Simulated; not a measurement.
# Sn2Pt (Fm-3m): convergence with scf convergence dr2 threshold

Aim: find how far scf convergence dr2 threshold must go before the results for Sn2Pt settle, at LDA. This setting moves, with any that are tied to it; all else stays.

All numbers are computed with an electronic-structure code; they aren't measurements. Logs are shortened: lines on timing, memory, paths and dates and some standing lists are left out, and cuts for length are marked.

## Step 1: The crystal as given

The structure is cubic, space group Fm-3m (No. 225). Conventional cell: a = 6.425 Å, b = 6.425 Å, c = 6.425 Å, α = 90.00°, β = 90.00°, γ = 90.00°. Pt (site symmetry m-3m) is surrounded by 8 Sn at 2.78 Å. Sn (site symmetry -43m) is surrounded by 4 Pt at 2.78 Å.

## Step 2: With scf convergence dr2 threshold 0.01

The input, input.yaml:

```yaml
crystal:
  lattice:
    - [0.0, 3.2125, 3.2125]
    - [3.2125, 0.0, 3.2125]
    - [3.2125, 3.2125, 0.0]
  atoms:
    - { symbol: Pt, position: [0.0, 0.0, 0.0] }
    - { symbol: Sn, position: [0.75, 0.75, 0.75] }
    - { symbol: Sn, position: [0.25, 0.25, 0.25] }
hamiltonian:
  xc: lda
  pseudopotentials: { kind: paw_fr }
magnetization:
  noncollinear: true
  spin_orbit: true
kpoints:
  mp_grid: { grid: [6, 6, 6] }
scf:
  occupations: { method: fermi_dirac, width: 0.05 }
  convergence: { dr2_threshold: 0.01 }
output:
  forces: true
  stress: true
  eigenvalues: true
```

Potentials or basis: built-in PAW.

Command:

```
$ dft run input.yaml --threads 2 --pin off --max-ram 5632MiB --backend cpu --events-out ev --progress --plain --runs-dir out
```

The program printed:

```text
Warning: scf.convergence.dr2_threshold = 1e-2 eV is looser than this run's default, which is 1e-7 eV or tighter. The error in the forces grows as the threshold's square root, so leave the key out unless less accurate forces are enough
Warning: output.stress: scf.convergence.dr2_threshold = 1e-2 eV is looser than the 3e-10 eV advised for a printed stress (1e-10 eV for each atom of the cell: 3). What an SCF threshold leaves in a stress goes as its square root, and in the free energy as the threshold itself, and one threshold admits the most on a small cell: of the crystals measured, under no hybrid functional and no lock of the moments, on runs that ended without the residual-converged pass, on stresses that held no estimate of that error, the worst erred by over 100 MPa in a component at 1e-7 eV an atom and by under 5 at 1e-10. Set scf.convergence.dr2_threshold to 3e-10 eV or tighter. The threshold is an SCF's pass mark: one that does not reach it within its budget of iterations ends unconverged, or closes short of it on a stop that the run arms, and scf.convergence.dr2_threshold's page says what that costs each kind of run
Warning: RAYON_NUM_THREADS=2 ignored (pool sized by the plan → 2); use --threads N
Engine: dft, aarch64-unknown-linux-gnu
Pseudopotentials: kind: paw_fr
Pseudopotential: Pt, paw_fr, valence charge 18, recommended cutoff 420 eV (normal), Pt.paw#standard-fr
Pseudopotential: Sn, paw_fr, valence charge 14, recommended cutoff 420 eV (normal), Sn.paw#standard-fr
Functional definition: SPW92
  exchange = slater_x
  correlation = pw_c
non-collinear run that drives no moment, with spin-orbit: no starting moment large enough to seed its density (crystal.atoms[].spin), no starting occupations that ask for one, no magnetisation constraint and no magnetic field, so the semilocal B_xc is pinned to zero
Crystal: 3 atoms, lattice volume = 66.307 Å³
Basis set: ecut = 420 eV, 1291 PW (Γ)
Bands: 56, of which v1, the nominal top of the filled ones, is band 46 counted from 1 (45 counted from 0)
Symmetry: 48 space group operations + 48 with time reversal
Magnetic group: BNS 225.117 (UNI 1619), of the structure as read, at distance tolerance 4.0e-5 Å
k-points: 16 of 216
Projection manifold: j_resolved (fully-relativistic pseudo-atomic orbitals)
Non-local potential: Pt, projectors of the file, l = 0: 3, l = 1: 4, l = 2: 4, l = 3: 2
Non-local potential: Sn, projectors of the file, l = 0: 2, l = 1: 4, l = 2: 4, l = 3: 4
PAW form: soft (Blöchl's): semilocal exchange-correlation on the pseudo side does not see the compensation charge
PAW frozen core: Pt, regenerated for the run's functional, and the local potential with it (the file was generated under x = pbe(κ = 0.804, μ = 0.2195149727645171), c = pbe(β = 0.06672455060314922))
PAW frozen core: Sn, regenerated for the run's functional, and the local potential with it (the file was generated under x = pbe(κ = 0.804, μ = 0.2195149727645171), c = pbe(β = 0.06672455060314922))
PAW one-centre angular grid: Pt, 590 points (default); XC on 64 Gauss nodes
PAW one-centre angular grid: Sn, 590 points (default); XC on 64 Gauss nodes
Initial density: superposition of atomic densities (chi_scale 0.1, normalization cell, long waves kept (reshape's long-wave potential 0.00 eV rms))
Initial wavefunctions: pseudopotential atomic-orbital guess
[... 14 lines left out ...]
  site 1: m = (+0.0000, +0.0000, +0.0000) μB, |m| = 0.0000 μB  (R = 1.15 Å)
  site 2: m = (+0.0000, +0.0000, +0.0000) μB, |m| = 0.0000 μB  (R = 1.15 Å)
Free energy (F): -24042.781815 eV
Harris-Foulkes:  -24042.782470 eV  (|F-HF|=6.56e-4)
Internal energy: -24042.766543 eV  (E = F + TS)
E sigma→0 (E₀):  -24042.774179 eV
Entropy (-TS):   -0.015272 eV (-5.091 meV/atom)
Fermi energy:    14.221919 eV
--- Per-component energies (eV) ---
  E_band       = -385.854807
  E_kinetic    = 1018.580430
  E_local      = -3802.990815  (includes V_loc(G=0)·N_el)
  E_nonlocal   = 139.417035
  E_hartree    = 1884.599693
  E_xc         = -1020.721379
  E_vxc        = -502.725047  (∫ρ·V_xc dr)
  E_paw        = -17199.816936  (= ΣΔE_a)
  E_vpaw       = -1005.894253  (= ΣTr[D̂ρ^β])
  E_aug_tail   = 0.000142  (compensation charges beyond the density's cutoff)
  E_ewald      = -5063.170839
  E_core_change = 1.336127  (= ΣΔE_core)
  E_smearing   = -0.015272  (= −TS)
  E_closure    = 0.000000  (closes the sum)
  Σ components = -24042.781815   (vs F -24042.781815, Δ=0.00e0)
--- Forces (eV/Å), atoms counted from 1 ---
  atom   1  Pt    -0.00000000     0.00000000    -0.00000000
  atom   2  Sn     0.00000000    -0.00000000    -0.00000000
  atom   3  Sn     0.00000000    -0.00000000     0.00000000
  max |Σ_I F_I| component: 2.78e-17 eV/Å
--- Stress (GPa, compression-positive) ---
       -1.161801      -0.000000       0.000000
       -0.000000      -1.161801      -0.000000
       -0.000000       0.000000      -1.161801
  P = ⅓ Tr σ = -1.1618 GPa (-11.618 kbar)
--- Band table (eV; the first three rows and the last of 16) ---
  k-point 0: bands = ["-84.6829", "-84.6829", "-50.0770", "-50.0770", "-34.9548", "-34.9548", "-34.9548", "-34.9548", "-8.0458", "-8.0458", "-8.0458", "-8.0458", "-7.9865", "-7.9865", "-7.9865", "-7.9865", "-7.0471", "-7.0471", "-7.0300", "-7.0300", "-7.0300", "-7.0300", "-6.8861", "-6.8861", "-6.8585", "-6.8585", "-6.8585", "-6.8585", "2.3965", "2.3965", "8.6609", "8.6609", "8.6609", "8.6609", "9.0565", "9.0565", "10.6858", "10.6858", "10.6858", "10.6858", "11.2081", "11.2081", "15.9184", "15.9184", "16.6774", "16.6774", "16.6860", "16.6860", "16.6860", "16.6860", "17.4374", "17.4374", "17.4374", "17.4374", "18.0143", "18.0143"]
  k-point 1: bands = ["-84.6829", "-84.6829", "-50.0770", "-50.0770", "-34.9550", "-34.9550", "-34.9549", "-34.9549", "-8.0384", "-8.0384", "-8.0369", "-8.0369", "-7.9898", "-7.9898", "-7.9873", "-7.9873", "-7.0372", "-7.0372", "-7.0223", "-7.0223", "-7.0216", "-7.0216", "-6.8946", "-6.8946", "-6.8758", "-6.8758", "-6.8735", "-6.8735", "2.7235", "2.7235", "7.9831", "7.9831", "8.7492", "8.7492", "9.1009", "9.1009", "10.4697", "10.4697", "10.6839", "10.6839", "12.0481", "12.0481", "13.9152", "13.9152", "15.1834", "15.1834", "15.7013", "15.7013", "16.8792", "16.8792", "17.3019", "17.3019", "17.4437", "17.4437", "18.3385", "18.3385"]
  k-point 2: bands = ["-84.6829", "-84.6829", "-50.0770", "-50.0770", "-34.9554", "-34.9554", "-34.9549", "-34.9549", "-8.0210", "-8.0210", "-8.0189", "-8.0189", "-7.9954", "-7.9954", "-7.9915", "-7.9915", "-7.0090", "-7.0090", "-6.9994", "-6.9994", "-6.9969", "-6.9969", "-6.9233", "-6.9233", "-6.9161", "-6.9161", "-6.9117", "-6.9117", "3.6481", "3.6481", "6.7113", "6.7113", "8.8961", "8.8961", "9.4454", "9.4454", "10.1457", "10.1457", "10.7989", "10.7989", "11.1524", "11.1524", "13.8169", "13.8169", "14.0969", "14.0969", "14.4978", "14.4978", "15.9331", "15.9331", "17.0872", "17.0872", "17.2013", "17.2013", "19.6024", "19.6024"]
  k-point 15: bands = ["-84.6829", "-84.6829", "-50.0771", "-50.0771", "-34.9556", "-34.9556", "-34.9552", "-34.9552", "-8.0359", "-8.0359", "-8.0245", "-8.0245", "-7.9888", "-7.9888", "-7.9825", "-7.9825", "-7.0236", "-7.0236", "-7.0044", "-7.0044", "-6.9823", "-6.9823", "-6.9421", "-6.9421", "-6.9181", "-6.9181", "-6.8813", "-6.8813", "5.7694", "5.7694", "6.2960", "6.2960", "7.7217", "7.7217", "9.1113", "9.1113", "9.9256", "9.9256", "10.1144", "10.1144", "10.8313", "10.8313", "11.0602", "11.0602", "11.9753", "11.9753", "15.0042", "15.0042", "17.5372", "17.5372", "18.0997", "18.0997", "20.5626", "20.5626", "20.8181", "20.8181"]
```

Run time: 4.2 s. Hardware: 2 threads of Arm Neoverse V2, shared host; peak memory 0.52 GiB.

What came out:

| Quantity | Value |
| --- | --- |
| Free energy | -24042.7818 eV |
| Pressure | -1.2 GPa |
| Band gap on the k mesh | none (metal or under the smearing width) |

## Step 3: With scf convergence dr2 threshold 0.001

Changes to input.yaml since step 2:

```diff
@@ -19,3 +19,3 @@
   occupations: { method: fermi_dirac, width: 0.05 }
-  convergence: { dr2_threshold: 0.01 }
+  convergence: { dr2_threshold: 0.001 }
 output:
```

Potentials or basis: built-in PAW.

Command:

```
$ dft run input.yaml --threads 2 --pin off --max-ram 5632MiB --backend cpu --events-out ev --progress --plain --runs-dir out
```

It took 4.3 s on 2 threads of Arm Neoverse V2, shared host; peak memory 0.52 GiB.

What came out:

| Quantity | Value |
| --- | --- |
| Free energy | -24042.7821 eV |
| Pressure | -1.2 GPa |
| Band gap on the k mesh | none (metal or under the smearing width) |

## Step 4: With scf convergence dr2 threshold 0.0001

Changes to input.yaml since step 3:

```diff
@@ -19,3 +19,3 @@
   occupations: { method: fermi_dirac, width: 0.05 }
-  convergence: { dr2_threshold: 0.001 }
+  convergence: { dr2_threshold: 0.0001 }
 output:
```

Command:

```
$ dft run input.yaml --threads 2 --pin off --max-ram 5632MiB --backend cpu --events-out ev --progress --plain --runs-dir out
```

Wall time 4.7 s (2 threads of Arm Neoverse V2, shared host); peak memory 0.53 GiB.

What came out:

```yaml
Free_energy: -24042.7821 eV
Pressure: -1.2 GPa
Band_gap_on_the_k_mesh: none (metal or under the smearing width)
```

## Step 5: With scf convergence dr2 threshold 1e-05

Changes to input.yaml since step 4:

```diff
@@ -19,3 +19,3 @@
   occupations: { method: fermi_dirac, width: 0.05 }
-  convergence: { dr2_threshold: 0.0001 }
+  convergence: { dr2_threshold: 1.0e-05 }
 output:
```

Command:

```
$ dft run input.yaml --threads 2 --pin off --max-ram 5632MiB --backend cpu --events-out ev --progress --plain --runs-dir out
```

It took 4.9 s on 2 threads of Arm Neoverse V2, shared host; peak memory 0.53 GiB.

What came out:

| Item | Value |
| --- | --- |
| Free energy | -24042.7821 eV |
| Pressure | -1.2 GPa |
| Band gap on the k mesh | none (metal or under the smearing width) |

## Step 6: With scf convergence dr2 threshold 1e-06

Changes to input.yaml since step 5:

```diff
@@ -19,3 +19,3 @@
   occupations: { method: fermi_dirac, width: 0.05 }
-  convergence: { dr2_threshold: 1.0e-05 }
+  convergence: { dr2_threshold: 1.0e-06 }
 output:
```

Potentials or basis: built-in PAW.

Command:

```
$ dft run input.yaml --threads 2 --pin off --max-ram 5632MiB --backend cpu --events-out ev --progress --plain --runs-dir out
```

Wall time 5.1 s (2 threads of Arm Neoverse V2, shared host); peak memory 0.53 GiB.

Results (log left out):

* Free energy: -24042.7821 eV
* Pressure: -1.2 GPa
* Band gap on the k mesh: none (metal or under the smearing width)

## Step 7: With scf convergence dr2 threshold 1e-07

Changes to input.yaml since step 6:

```diff
@@ -19,3 +19,3 @@
   occupations: { method: fermi_dirac, width: 0.05 }
-  convergence: { dr2_threshold: 1.0e-06 }
+  convergence: { dr2_threshold: 1.0e-07 }
 output:
```

Command:

```
$ dft run input.yaml --threads 2 --pin off --max-ram 5632MiB --backend cpu --events-out ev --progress --plain --runs-dir out
```

Wall time 5.2 s (2 threads of Arm Neoverse V2, shared host); peak memory 0.53 GiB.

It converged, with:

| Property | Result |
| --- | --- |
| Free energy | -24042.7821 eV |
| Pressure | -1.2 GPa |
| Band gap on the k mesh | none (metal or under the smearing width) |

## Step 8: With scf convergence dr2 threshold 1e-09

Changes to input.yaml since step 7:

```diff
@@ -19,3 +19,3 @@
   occupations: { method: fermi_dirac, width: 0.05 }
-  convergence: { dr2_threshold: 1.0e-07 }
+  convergence: { dr2_threshold: 1.0e-09 }
 output:
```

Command:

```
$ dft run input.yaml --threads 2 --pin off --max-ram 5632MiB --backend cpu --events-out ev --progress --plain --runs-dir out
```

Wall time 5.7 s (2 threads of Arm Neoverse V2, shared host); peak memory 0.53 GiB.

It converged, with:

| Property | Result |
| --- | --- |
| Free energy | -24042.7821 eV |
| Pressure | -1.2 GPa |
| Band gap on the k mesh | none (metal or under the smearing width) |

## Step 9: With scf convergence dr2 threshold 1e-11

Changes to input.yaml since step 8:

```diff
@@ -19,3 +19,3 @@
   occupations: { method: fermi_dirac, width: 0.05 }
-  convergence: { dr2_threshold: 1.0e-09 }
+  convergence: { dr2_threshold: 1.0e-11 }
 output:
```

Potentials or basis: built-in PAW.

Command:

```
$ dft run input.yaml --threads 2 --pin off --max-ram 5632MiB --backend cpu --events-out ev --progress --plain --runs-dir out
```

Wall time 6.4 s (2 threads of Arm Neoverse V2, shared host); peak memory 0.53 GiB.

The run converged. Its results:

```yaml
Free_energy: -24042.7821 eV
Pressure: -1.2 GPa
Band_gap_on_the_k_mesh: none (metal or under the smearing width)
```

## Step 10: The series at a glance

| scf convergence dr2 threshold | energy less the tightest run, at zero smearing (meV/atom) | pressure (GPa) | SCF cycles | CPU time (s) | peak memory (GiB) |
| --- | --- | --- | --- | --- | --- |
| 0.01 | 0.09 | -1.16 | 5 | 8.1 | 0.52 |
| 0.001 | 0.02 | -1.20 | 6 | 8.3 | 0.52 |
| 0.0001 | 0.00 | -1.19 | 7 | 9.2 | 0.53 |
| 1e-05 | 0.00 | -1.19 | 8 | 9.5 | 0.53 |
| 1e-06 | 0.00 | -1.19 | 8 | 9.9 | 0.53 |
| 1e-07 | 0.00 | -1.19 | 9 | 10 | 0.53 |
| 1e-09 | 0.00 | -1.19 | 10 | 11 | 0.53 |
| 1e-11 | 0.00 | -1.19 | 12 | 13 | 0.53 |

Against the tightest run, the energy stays within 1 meV/atom from 0.01 on; the pressure stays within 0.1 GPa from 0.01 on. The tightest run that finished is the yardstick and may itself not be fully converged.

Caveats: the PAW data sets come from PBE, with cores solved anew for the run's functional, which leaves a small shift of forces and pressure.
